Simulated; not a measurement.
## Does Al3GaN4 in Pm form from AlN and GaN?

Plane-wave DFT with scalar-relativistic PAW potentials, cutoff 420 eV, Γ-centred meshes chosen by cell and gap, Gaussian smearing with energies taken to zero width. Every cell was relaxed (cell and atoms) in a run of its own, within the symmetry of its start. Functional: PBE.

The ternary relaxed to Pm, 8 atoms in the computed cell, a = 5.083 Å, b = 3.151 Å, c = 5.455 Å, β = 90.0°; sites (symmetry × multiplicity) Al m × 1 + m × 1 + m × 1, Ga m × 1, N m × 1 + m × 1 + m × 1 + m × 1.

Total energies hold large constants for each element; a whole number of eV per atom of each element is taken off below, which cancels in a balanced reaction.

```tsv
compound	lowest structure computed	structures tried	V (Å³/atom)	gap on mesh (eV)	E (eV per formula unit, common shift removed)
Al3GaN4	Pm	4	10.92	3.37	-7.6400
AlN	P6_3mc	4	10.65	4.03	-2.2540
GaN	P6_3mc	7	11.76	1.71	-0.9188
```

Q: Balance the reaction and work out its energy at 0 K.

A: The balance is 3 AlN + GaN → Al3GaN4. ΔE = 0.041 eV per formula unit, 5.1 meV/atom, and the volume changes by 0.0 %. This form of the ternary lies above these binaries, so at 0 K it is at best metastable, by at least this much: a few tens of meV per atom are within reach of entropy at synthesis temperatures (k_BT is 86 meV at 1000 K), though mixing entropy favours a disordered solid solution, not this ordered cell. Against the elements it is bound by 1.13 eV/atom, many times the size of this reaction energy: the binaries together are bound more strongly still, and stability is decided by the small difference. A lower form of a binary that wasn't tried would raise the value, and a lower form of the ternary would lower it.

Cost: 6 timed runs behind this took 1.9 to 40 s of wall time each (median 17 s), on 1 to 4 threads of various AMD EPYC, Arm Neoverse and Intel Xeon processors (where recorded). Launch command of the longest: `dft run input.yaml --threads 4 --pin off --max-ram 9216MiB --backend cpu --events-out ev --progress --plain --runs-dir out`. Some hosts were shared with other jobs. The program was a development build.
